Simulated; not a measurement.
Ti₃Zn₂O₈: field gradients at two levels of theory

Cell: a Materials Project structure (computed, not necessarily an observed phase), taken as it stands.

```yaml
crystal:
  lattice:
    - [5.96688, 0.00000, 0.00000]
    - [-2.98344, 5.16747, 0.00000]
    - [0.00000, 0.00000, 9.55316]
  atoms:
    - { symbol: Ti, position: [0.83731, 0.16269, 0.74345] }
    - { symbol: Ti, position: [0.16269, 0.32538, 0.24346] }
    - { symbol: Ti, position: [0.32538, 0.16269, 0.74345] }
    - { symbol: Ti, position: [0.67462, 0.83731, 0.24346] }
    - { symbol: Ti, position: [0.16269, 0.83731, 0.24346] }
    - { symbol: Ti, position: [0.83731, 0.67462, 0.74345] }
    - { symbol: Zn, position: [0.33333, 0.66667, 0.52875] }
    - { symbol: Zn, position: [0.66667, 0.33333, 0.02875] }
    - { symbol: Zn, position: [0.33333, 0.66667, 0.91771] }
    - { symbol: Zn, position: [0.66667, 0.33333, 0.41771] }
    - { symbol: O, position: [0.16295, 0.32590, 0.64573] }
    - { symbol: O, position: [0.83705, 0.16295, 0.14573] }
    - { symbol: O, position: [0.32590, 0.16295, 0.14573] }
    - { symbol: O, position: [0.67410, 0.83705, 0.64573] }
    - { symbol: O, position: [0.16295, 0.83705, 0.64573] }
    - { symbol: O, position: [0.83705, 0.67410, 0.14573] }
    - { symbol: O, position: [0.48193, 0.96386, 0.36559] }
    - { symbol: O, position: [0.51807, 0.48193, 0.86559] }
    - { symbol: O, position: [0.96386, 0.48193, 0.86559] }
    - { symbol: O, position: [0.03614, 0.51807, 0.36559] }
    - { symbol: O, position: [0.00000, 0.00000, 0.84984] }
    - { symbol: O, position: [0.00000, 0.00000, 0.34985] }
    - { symbol: O, position: [0.66667, 0.33333, 0.63286] }
    - { symbol: O, position: [0.48193, 0.51807, 0.36559] }
    - { symbol: O, position: [0.51807, 0.03614, 0.86559] }
    - { symbol: O, position: [0.33333, 0.66667, 0.13286] }
```

Atoms are numbered from 1 in the order listed; like atoms form one site, named after its first atom.

First run. Level of theory: DFT, PBE, plane waves and PAW, scalar-relativistic, 420 eV cutoff, Γ-centred 5×5×3 k-points, Fermi–Dirac smearing 0.02 eV.

```
site  atom  V_zz (10²¹ V/m²)     η
  Ti     1              4.00  0.26
 Zn7     7             -1.47  0.00
 Zn9     9              3.85  0.00
 O11    11              2.99  0.64
 O17    17              3.16  0.14
 O21    21             -0.20  0.00
 O23    23              2.26  0.00
```

Second run. The same atoms and settings, except that the gradients are read without the response of the frozen cores to their surroundings (frozen_core: stored), which the first run includes.

Question: What does the second run give?

Answer: 

```json
{"site": "Ti", "atom": "1", "V_zz": "4.06", "η": "0.24", "change of V_zz": "+0.06"}
{"site": "Zn7", "atom": "7", "V_zz": "-1.46", "η": "0.00", "change of V_zz": "+0.01"}
{"site": "Zn9", "atom": "9", "V_zz": "3.64", "η": "0.00", "change of V_zz": "-0.21"}
{"site": "O11", "atom": "11", "V_zz": "3.08", "η": "0.65", "change of V_zz": "+0.09"}
{"site": "O17", "atom": "17", "V_zz": "3.24", "η": "0.14", "change of V_zz": "+0.08"}
{"site": "O21", "atom": "21", "V_zz": "-0.21", "η": "0.00", "change of V_zz": "-0.01"}
{"site": "O23", "atom": "23", "V_zz": "2.32", "η": "0.00", "change of V_zz": "+0.06"}
```

The largest change of V_zz is on Zn9, from 3.85 to 3.64. In per cent, |V_zz| changes by +2 on Ti, -5 to 0 on Zn, +3 on O (all sites that start above 0.5).

Timing: of two timed runs behind this (inputs of 26 atoms), the shorter took 71 s of wall time and the longer 73 s, on one thread of Arm Neoverse V1. Launch command: `dft run input.yaml --threads 1 --pin off --max-ram 2560MiB --backend cpu --events-out ev --progress --plain --runs-dir out`. The hosts were shared, and the program was a development build.
